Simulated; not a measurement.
# RbPH2O4: checking an input

The cell (16 atoms) is RbPH2O4 in the coordinates of a database entry, unrelaxed (space group P2_1/m). Forces or pressure are large there, so the entry is far from the computed equilibrium and may be faulty or of a sample under other conditions. Source: COD entry 1531814; the sample's temperature and pressure aren't taken into account, and it need not be the stable phase.

The calculation used an electronic-structure code, DFT, r2SCAN, PAW, plane waves, scalar-relativistic.

```yaml
crystal:
  lattice:
    - [4.80999962, 0.0, 0.0]
    - [0.0, 6.187, 0.0]
    - [-2.27489409, 0.0, 7.3003578]
  atoms:
    - { symbol: P, position: [0.7117, 0.25, 0.2458] }
    - { symbol: P, position: [0.2883, 0.75, 0.7542] }
    - { symbol: Rb, position: [0.2096, 0.75, 0.2619] }
    - { symbol: Rb, position: [0.7904, 0.25, 0.7381] }
    - { symbol: H, position: [0.16, 0.25, 0.41] }
    - { symbol: H, position: [0.84, 0.75, 0.59] }
    - { symbol: O, position: [0.0013, 0.25, 0.3998] }
    - { symbol: O, position: [0.9987, 0.75, 0.6002] }
    - { symbol: O, position: [0.4796, 0.25, 0.3355] }
    - { symbol: O, position: [0.5204, 0.75, 0.6645] }
    - { symbol: H, position: [0.5, 0.0, 0.0] }
    - { symbol: H, position: [0.5, 0.5, 0.0] }
    - { symbol: O, position: [0.7122, 0.05, 0.1303] }
    - { symbol: O, position: [0.2878, 0.55, 0.8697] }
    - { symbol: O, position: [0.2878, 0.95, 0.8697] }
    - { symbol: O, position: [0.7122, 0.45, 0.1303] }
hamiltonian:
  xc: r2scan
  pseudopotentials: { kind: paw }
basis:
  ecutwfc: 500
kpoints:
  mp_grid: { grid: [4, 3, 2] }
scf:
  occupations: { method: fermi_dirac, width: 0.05 }
  lower_state_search: "off"
  mixing: { beta: -0.3 }
output:
  forces: true
  stress: true
```

Gaps of semilocal functionals run low against measured ones.

Command:
```sh
dft run input.yaml --threads 2 --pin off --max-ram 5120MiB --backend cpu --events-out ev --progress --plain --runs-dir out
```

Machine: 2 threads of Arm Neoverse V2 (shared host).

Does the program run this input?

No, it refuses it: invalid value for `scf.mixing.beta`: must be finite and in (0, 1]; got -0.3

What has to change?

The fault: negative β. The mixing step has to be positive. Without it the same cell converges in 8 iterations, with a gap of 5.66 eV on the k-mesh.
